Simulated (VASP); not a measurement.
# AlP (F-43m) in VASP: notebook

Aim: see how the results for AlP move with the level of theory and the settings. Levels: PBE, LDA. Tasks: single point.

Program: VASP 6.6.1. These are calculated values, not measurements. Logs are shortened: lines on timing, memory, paths and dates and some standing lists are left out, and cuts for length are marked.

**Measured values to compare with.**

From a printed reference work, data compilation, for a bulk crystal of AlP at 4.2 K: band gap 2.505 eV (indirect).

The runs below are set against these values where they give the same quantity.

**1. The crystal as given**

Symmetry: F-43m, No. 216, cubic system. The conventional cell has a = 5.451 Å, b = 5.451 Å, c = 5.451 Å, α = 90.00°, β = 90.00°, γ = 90.00°. P (site symmetry -43m) has 4 Al at 2.36 Å as nearest neighbours. Al (site symmetry -43m) has 4 P at 2.36 Å as nearest neighbours.

**2. Single point, PBE**

INCAR reads:

```
PREC = Accurate
ENCUT = 500
EDIFF = 1E-7
ISMEAR = 0
SIGMA = 0.02
LREAL = F
LASPH = T
NELM = 60
ALGO = Normal
ISIF = 2
LWAVE = F
LCHARG = T
GGA = PE
LELF = T
LVHAR = T
NBANDS = 11
```

KPOINTS reads:

```
Automatic mesh
0
Gamma
  4 4 4
```

POSCAR reads:

```
AlP
1.0
    0.0000000000      2.7255000000      2.7255000000
    2.7255000000      0.0000000000      2.7255000000
    2.7255000000      2.7255000000      0.0000000000
P Al
1 1
Direct
    0.7500000000      0.7500000000      0.7500000000
    0.0000000000      0.0000000000      0.0000000000
```

Potentials or basis: VASP PAW PBE potentials, release 64 (P_GW, Al_GW).

Run with:

```sh
$ cat potpaw_PBE.64/P_GW/POTCAR potpaw_PBE.64/Al_GW/POTCAR > POTCAR
$ mpirun -np 1 vasp_std > vasp.out
```

OUTCAR:

```text
PREC = Accurate
   ENCUT = 500
   EDIFF = 1E-7
   ISMEAR = 0
   LREAL = F
   LASPH = T
   NELM = 60
   ISIF = 2
   GGA = PE

 ion  position               nearest neighbor table
   1  0.750  0.750  0.750-   2 2.36   2 2.36   2 2.36   2 2.36
   2  0.000  0.000  0.000-   1 2.36   1 2.36   1 2.36   1 2.36

  LATTYP: Found a face centered cubic cell.
 ALAT       =     5.4510000000

  Lattice vectors:

 A1 = (   0.0000000000,   2.7255000000,   2.7255000000)
 A2 = (   2.7255000000,   0.0000000000,   2.7255000000)
 A3 = (   2.7255000000,   2.7255000000,   0.0000000000)

Analysis of symmetry for initial positions (statically):
=====================================================================
 Subroutine PRICEL returns:
 Original cell was already a primitive cell.

 Routine SETGRP: Setting up the symmetry group for a
 face centered cubic supercell.

 Subroutine GETGRP returns: Found 24 space group operations
 (whereof 24 operations were pure point group operations)
 out of a pool of 48 trial point group operations.

The static configuration has the point symmetry T_d .

Analysis of symmetry for dynamics (positions and initial velocities):
=====================================================================
 Subroutine PRICEL returns:
 Original cell was already a primitive cell.

 Routine SETGRP: Setting up the symmetry group for a
 face centered cubic supercell.

 Subroutine GETGRP returns: Found 24 space group operations
 (whereof 24 operations were pure point group operations)
 out of a pool of 48 trial point group operations.

The dynamic configuration has the point symmetry T_d .

 Subroutine INISYM returns: Found 24 space group operations
 (whereof 24 operations are pure point group operations),
 and found     1 'primitive' translations

----------------------------------------------------------------------------------------

                                     Primitive cell

  volume of cell :      40.4919

  direct lattice vectors                    reciprocal lattice vectors
     0.000000000  2.725500000  2.725500000    -0.183452578  0.183452578  0.183452578
     2.725500000  0.000000000  2.725500000     0.183452578 -0.183452578  0.183452578
     2.725500000  2.725500000  0.000000000     0.183452578  0.183452578 -0.183452578

  length of vectors
     3.854439064  3.854439064  3.854439064     0.317749185  0.317749185  0.317749185

  position of ions in fractional coordinates (direct lattice)
     0.750000000  0.750000000  0.750000000
     0.000000000  0.000000000  0.000000000

  ion indices of the primitive-cell ions
[... 67 lines left out ...]
   TEBEG  =    0.0;   TEEND  =   0.0 temperature during run
   PSTRESS=    0.0 pullay stress
   NELECT =       8.0000    total number of electrons
   NUPDOWN=      -1.0000    fix difference up-down
   EMIN   =  10.00;   EMAX   =-10.00  energy-range for DOS
   EFERMI =   0.00;   METHOD = LEGACY
   ISMEAR =     0;   SIGMA  =   0.02  broadening in eV -4-tet -1-fermi 0-gaus
   EFERMI_NEDOS =   21; number of points for ismear=-14 and -15
   IALGO  =     38    algorithm
   IMIX   =      4    mixing-type and parameters
     AMIX     =   0.40;   BMIX     =  1.00
     AMIX_MAG =   1.60;   BMIX_MAG =  1.00
  volume/ion in A,a.u.               =      20.25       136.63
  Fermi-wavevector in a.u.,A,eV,Ry     =   0.953488  1.801831 12.369596  0.909140
  Thomas-Fermi vector in A             =   2.082148
   LORBIT       =      0    0 simple, 1 ext, 2 COOP (PROOUT), +10 PAW based schemes
   GGA     = PE    functional components
   LHFCALC =     F    Hartree Fock is set to
   AEXX    =    0.0000 exact exchange contribution
   IVDW    =     0    specifies the selected vdW correction
   LEPSILON=     F    determine dielectric tensor
   LRPA    =     F    only Hartree local field effects (RPA)
 non-spin polarized calculation
 Gauss-broadening in eV      SIGMA  =   0.02
  energy-cutoff  :      500.00
  volume of cell :       40.49
 maximum number of plane-waves:      1056
   NGX = 13   NGY = 13   NGZ = 13

 number of electron       7.9999999 magnetization

 Free energy of the ion-electron system (eV)
  ---------------------------------------------------
  ext. energy  EPLUGINS =         0.00000000
  ---------------------------------------------------
  free energy    TOTEN  =       -10.27379632 eV

  energy without entropy =      -10.27379632  energy(sigma->0) =      -10.27379632

 E-fermi :   4.0539     XC(G=0):  -9.2359

 val. band max:        3.9452750168   @ k =   0.0000   0.0000   0.0000
 cond. band min:       5.4909744610   @ k =   0.5000   0.5000   0.0000
 fundamental gap:      1.5456994442
 Fermi energy:         4.0539406474

 k-point     1 :       0.0000    0.0000    0.0000
  band No.  band energies     occupation
      1      -7.5964      2.00000
      2       3.9453      2.00000
      3       3.9453      2.00000
      4       3.9453      2.00000
      5       7.2815      0.00000
      6       8.4861      0.00000
      7       8.4861      0.00000
      8       8.4861      0.00000
      9      12.7417      0.00000
     10      12.7417      0.00000
     11      14.2549      0.00000
[... 85 lines left out ...]
 k-point     8 :      -0.2500    0.5000    0.2500
  band No.  band energies     occupation
      1      -5.1757      2.00000
      2      -1.0051      2.00000
      3       0.7441      2.00000
      4       1.1012      2.00000
      5       8.2560      0.00000
      6       9.8939      0.00000
      7      10.0724      0.00000
      8      10.3165      0.00000
      9      15.2519      0.00000
     10      15.8547      0.00000
     11      17.2873      0.00000

------------------------ aborting loop because EDIFF is reached ----------------------------------------

  FORCE on cell =-STRESS in cart. coord.  units (eV):
  Direction    XX          YY          ZZ          XY          YZ          ZX
  --------------------------------------------------------------------------------------
  -------------------------------------------------------------------------------------
  Total        0.7644693      0.7644693      0.7644693     -0.0000000      0.0000000     -0.0000000
  in kB       30.2483772     30.2483772     30.2483772     -0.0000000      0.0000000     -0.0000000
  external PRESSURE =      30.2483772 kB  Pullay stress =       0.0000000 kB

 VOLUME and BASIS-vectors are now :
 -----------------------------------------------------------------------------
  energy-cutoff  :      500.00
  volume of cell :       40.49
      direct lattice vectors                 reciprocal lattice vectors
     0.000000000  2.725500000  2.725500000    -0.183452578  0.183452578  0.183452578
     2.725500000  0.000000000  2.725500000     0.183452578 -0.183452578  0.183452578
     2.725500000  2.725500000  0.000000000     0.183452578  0.183452578 -0.183452578

 POSITION                                       TOTAL-FORCE (eV/Angst)
 -----------------------------------------------------------------------------------
      4.08825      4.08825      4.08825         0.000000      0.000000      0.000000
      0.00000      0.00000      0.00000        -0.000000     -0.000000     -0.000000
 -----------------------------------------------------------------------------------
    total drift:                                0.000000      0.000000      0.000000

  FREE ENERGIE OF THE ION-ELECTRON SYSTEM (eV)
  ---------------------------------------------------
  free  energy   TOTEN  =       -10.2737963177 eV

  energy  without entropy=      -10.2737963177  energy(sigma->0) =      -10.27379632
```

OSZICAR:

```text
N       E                     dE             d eps       ncg     rms          rms(c)
DAV:   1     0.158036062933E+02    0.15804E+02   -0.36000E+03   176   0.588E+02
DAV:   2    -0.948478114704E+01   -0.25288E+02   -0.24447E+02   295   0.123E+02
DAV:   3    -0.106345292283E+02   -0.11497E+01   -0.11428E+01   212   0.195E+01
DAV:   4    -0.106572305550E+02   -0.22701E-01   -0.22696E-01   285   0.427E+00
DAV:   5    -0.106576052792E+02   -0.37472E-03   -0.37471E-03   230   0.359E-01    0.326E+00
DAV:   6    -0.103220876659E+02    0.33552E+00   -0.64026E-01   218   0.306E+00    0.171E+00
DAV:   7    -0.102728936360E+02    0.49194E-01   -0.23985E-01   225   0.211E+00    0.608E-01
DAV:   8    -0.102734803188E+02   -0.58668E-03   -0.15337E-02   209   0.675E-01    0.686E-02
DAV:   9    -0.102737102758E+02   -0.22996E-03   -0.10660E-03   258   0.197E-01    0.334E-02
DAV:  10    -0.102737909026E+02   -0.80627E-04   -0.15165E-04   209   0.688E-02    0.618E-03
DAV:  11    -0.102737962917E+02   -0.53891E-05   -0.29632E-05   223   0.296E-02    0.544E-03
DAV:  12    -0.102737962896E+02    0.21206E-08   -0.53602E-06   239   0.108E-02    0.404E-04
DAV:  13    -0.102737963177E+02   -0.28101E-07   -0.26573E-07   221   0.326E-03
   1 F= -.10273796E+02 E0= -.10273796E+02  d E =-.799388E-16
```

stdout:

```text
POSCAR found type information on POSCAR P Al
 POSCAR found :  2 types and       2 ions
 scaLAPACK will be used
 LDA part: xc-table for (Slater+PW92), standard interpolation
 POSCAR, INCAR and KPOINTS ok, starting setup
 FFT: planning ... GRIDC
 FFT: planning ... GRID_SOFT
 FFT: planning ... GRID
 WAVECAR not read
 entering main loop
```

Run time: 5.9 s. Hardware: 1 thread of AMD EPYC 7R13 (Zen 3), shared host; peak memory 0.12 GiB.

Results:

```yaml
Free_energy: -10.2738 eV
Pressure: 3.0 GPa
Band_gap_on_the_k_mesh: 1.55 eV, indirect (least direct gap 3.34 eV)
```

Caveat: the k mesh is coarse (spacing up to 0.50 Å⁻¹), so the values aren't converged.

**3. Single point, LDA**

INCAR reads:

```
SYSTEM = AlP
  PREC = Accurate
  ENCUT = 500
  EDIFF = 1E-6
  ISMEAR = 0
  SIGMA = 0.02
  LREAL = .FALSE.
  LASPH = .TRUE.
  NELM = 80
  ALGO = Normal
  ISIF = 2
  LWAVE = .FALSE.
  LCHARG = .TRUE.
  LELF = .TRUE.
  LVHAR = .TRUE.
```

KPOINTS reads:

```
Automatic mesh
0
G
  8 8 8
  0 0 0
```

POSCAR is that of step 2.

Potentials or basis: VASP PAW LDA potentials, release 64 (P, Al).

Run with:

```sh
$ cat potpaw_LDA.64/P/POTCAR potpaw_LDA.64/Al/POTCAR > POTCAR
$ mpirun -np 1 vasp_std > vasp.out
```

Run time: 8.9 s. Hardware: 1 thread of Intel Xeon Platinum 8488C (Sapphire Rapids), shared host; peak memory 0.13 GiB.

Results (log left out):

```yaml
Free_energy: -11.4114 eV
Pressure: -0.8 GPa
Band_gap_on_the_k_mesh: 1.43 eV, indirect (least direct gap 3.16 eV)
```

Levels at points of the mesh, in eV from the valence-band top:
| k point | band 1 | band 2 | band 3 | band 4 | band 5 | band 6 | band 7 | band 8 |
| --- | --- | --- | --- | --- | --- | --- | --- | --- |
| (0.00, 0.00, 0.00) | -11.53 | 0.00 | 0.00 | 0.00 | 3.16 | 4.48 | 4.48 | 4.48 |
| (0.50, 0.00, 0.00) | -9.82 | -5.60 | -0.77 | -0.77 | 2.69 | 4.73 | 4.73 | 8.08 |
| (0.50, 0.50, 0.00) | -9.15 | -5.37 | -2.13 | -2.13 | 1.43 | 2.33 | 10.93 | 10.93 |

**4. Comparison with measurements**

Step 3. Measured gap of AlP: 2.505 eV (indirect; 4.2 K; a printed reference work, data compilation). This calculation gives 1.43 eV (-1.07 eV). The value is that of LDA on a finite k mesh, which can miss the band edges, without temperature or zero-point motion. Semilocal functionals fall short of measured gaps as a rule.
